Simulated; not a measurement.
A sound run on NaFeO₂ (R-3m), volume scaled by 0.96 (DFT, PBE, PAW with the program's default frozen-core files, scalar-relativistic):

```yaml
crystal:
  lattice:
    - [1.4889694949, 0.8596569386, 5.239572576]
    - [-1.4889694949, 0.8596569386, 5.239572576]
    - [0.0, -1.7193138773, 5.239572576]
  atoms:
    - { symbol: Na, position: [0.0, 0.0, 0.0] }
    - { symbol: Fe, position: [0.5, 0.5, 0.5], spin: 3.0 }
    - { symbol: O, position: [0.778, 0.778, 0.778] }
    - { symbol: O, position: [0.222, 0.222, 0.222] }
magnetization:
  spin_polarized: true
kpoints:
  mp_grid: { grid: [10, 10, 10] }
scf:
  occupations: { method: fermi_dirac, width: 0.05 }
  lower_state_search: "off"
hamiltonian:
  xc: pbe
  pseudopotentials: { kind: paw }
output:
  forces: true
  stress: true
  eigenvalues: true
  populations: true
```

It converged in 27 iterations. Site moments (μB): Na1 0.00, Fe2 0.83, O3 0.04, O4 0.04. Cell moment 1.00 μB. Pressure 3.49 GPa.

The input is then changed, output keys apart:

```diff
+  algorithm: direct_min
```

Task: How does the run end?

Result: Self-consistency was reached. Free energy -7102.0507 eV against -7102.0507 eV, cell moment 1.00 μB, pressure 3.49 GPa. The change did no harm here: the energy is that of the sound run to 1 meV per atom.
```
basis.fft_grid_basis auto: the FFT boxes are laid along the combinations [[1, 0, -1], [0, 1, -1], [0, 0, 1]] of the cell's own vectors, 2.978, 2.978 and 5.514 Å long. The dense box has 20×20×40 points. Along the cell's own vectors, as sized, it would have 40×40×40, 4.00 times as many. Of the 12 symmetry operations that the crystal satisfies within crystal.symmetry.tolerance (time reversal apart; o …
Engine: dft
Pseudopotentials: kind: paw
Pseudopotential: Na, paw, valence charge 9, recommended cutoff 420 eV (normal), Na.paw
Pseudopotential: Fe, paw, valence charge 16, recommended cutoff 420 eV (normal), Fe.paw
Pseudopotential: O, paw, valence charge 6, recommended cutoff 420 eV (normal), O.paw
Functional definition: PBE
  parameter kappa = 0.804
  parameter beta = 0.06672455060314922
  exchange = pbe_x(kappa = kappa, mu = beta*pi^2/3)
  correlation = pbe_c(beta = beta)
Crystal: 4 atoms, lattice volume = 40.240 Å³
Basis set: ecut = 420 eV, 785 PW (Γ), FFT grids on a1−a3, a2−a3, a3, exchange–correlation on 40×40×80 points (8 copies of the dense FFT grid, shifted against one another)
Bands: 24, of which v1, the nominal top of the filled ones, is band 19 counted from 1 (18 counted from 0)
Symmetry: 12 space group operations
Space group: R-3m (ITA 166), of the structure as read, at distance tolerance 3.4e-5 Å
Magnetic group: BNS 166.97 (UNI 1327), of the structure as read, at distance tolerance 3.4e-5 Å
k-points: 116 of 1000
Non-local potential: Na, projectors of the file, l = 0: 3, l = 1: 2, l = 2: 1
[...]
  max |Σ_I F_I| component: 2.22e-16 eV/Å
--- Stress (GPa, compression-positive) ---
        2.763132       0.000000       0.000000
        0.000000       2.763132      -0.000000
        0.000000      -0.000000       4.954538
  P = ⅓ Tr σ = 3.4936 GPa (34.936 kbar)
--- Band table (eV; the first three rows and the last of 232) ---
  k-point 0 ↑: bands = ["-76.8413", "-42.9376", "-42.9376", "-42.8008", "-41.4947", "-13.4076", "-13.3382", "-13.3382", "-9.6241", "-7.3767", "3.8967", "4.6504", "4.6504", "7.8173", "8.1650", "8.1650", "9.4152", "9.4152", "10.5583", "13.1391", "13.2485", "13.2485", "18.0571", "20.1947"]
  k-point 1 ↑: bands = ["-76.8407", "-42.9445", "-42.9391", "-42.7998", "-41.4922", "-13.4003", "-13.3638", "-13.3432", "-9.5098", "-7.4072", "4.0420", "4.5436", "4.7300", "7.4993", "7.8573", "7.9776", "9.6271", "9.6605", "10.5534", "12.8914", "13.1737", "13.5602", "18.3591", "20.4566"]
  k-point 2 ↑: bands = ["-76.8391", "-42.9625", "-42.9433", "-42.7970", "-41.4859", "-13.4294", "-13.3807", "-13.3562", "-9.1975", "-7.4903", "4.2710", "4.4981", "4.9494", "6.3465", "7.3271", "8.1975", "9.8544", "9.9696", "10.4802", "12.2389", "13.0387", "14.5038", "18.8527", "21.1700"]
  k-point 115 ↓: bands = ["-75.8411", "-41.9976", "-41.9976", "-41.7503", "-41.4940", "-13.4295", "-13.3384", "-13.3384", "-9.4199", "-7.4638", "4.8135", "4.8843", "4.8843", "6.7657", "8.1699", "8.1699", "10.3012", "10.3012", "11.6836", "13.7413", "13.7413", "14.6129", "17.2745", "19.6498"]
--- Löwdin populations: 4 sites ---
  site symbol       q [e]    m [muB]
     0     Na      8.2712    -0.0003
     1     Fe     15.0552     0.8977
     2      O      6.7677     0.0514
     3      O      6.7677     0.0514
  spilling = 0.003734 (of n_electrons = 37.000000)
```

Of two timed runs behind this (inputs of 4 atoms), the shorter needed 4.8 s of wall time and the longer 7.8 s, on 2 threads of AMD EPYC 9R45 (Zen 5). Launch command: `dft run input.yaml --threads 2 --pin off --max-ram 6144MiB --backend cpu --events-out ev --progress --plain --runs-dir out`. The hosts were shared with other jobs. The program was a development build.
